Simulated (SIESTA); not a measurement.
The system is HgS.

```
Hg S
1.0
     0.00000    2.92585    2.92585
     2.92585    0.00000    2.92585
     2.92585    2.92585    0.00000
Hg S
1 1
Direct
  0.00000 0.00000 0.00000
  0.75000 0.75000 0.75000
```

Measurements of this composition are mostly on another form, of space group No. 152.

Base run:

| Quantity | Value |
| --- | --- |
| Program | SIESTA 5.4.2 |
| Functional | vdW-DF-cx |
| Potentials or basis | PseudoDojo 0.4 standard (PBE files) |
| Basis | DZP (energy shift 0.003 Ry; two zetas on semicore shells) |
| Grid cutoff | 800 Ry |
| Energy shift | 0.003 Ry |
| k mesh | 8 × 8 × 8 |
| Occupations | fermi-dirac, width 0.05 eV |
| Spin | no spin polarisation |

Its results: band gap on the k mesh none (metal or under the smearing width); pressure 2.6 GPa.

Task: The run is repeated on the same cell with these changes: functional from vdW-DF-cx to BLYP. What comes out?

Result: Band gap on the k mesh none (metal or under the smearing width); pressure 9.5 GPa.

Caveats: short orbitals over semicore shells can move pressures by several GPa; the valence orbitals were made in a potential fitted to the semicore shell under them, which widens gaps by tenths of an eV or more; the potentials were made for another functional, which shifts forces and pressure; spin-orbit coupling is left out, which moves the levels of the heavy elements; the basis of atomic orbitals isn't converged, which shifts pressures, moduli and gaps.

Wall times with 2 atoms in the input: BLYP band structure, 16 s; vdW-DF-cx band structure, 37 s. They ran on one thread of Intel Xeon 6975P-C (Granite Rapids). Launch command of the longer: `siesta HgS.fdf > HgS.out 2>&1`. The times give a sense of scale, and aren't a controlled comparison. The hosts were shared with other jobs.
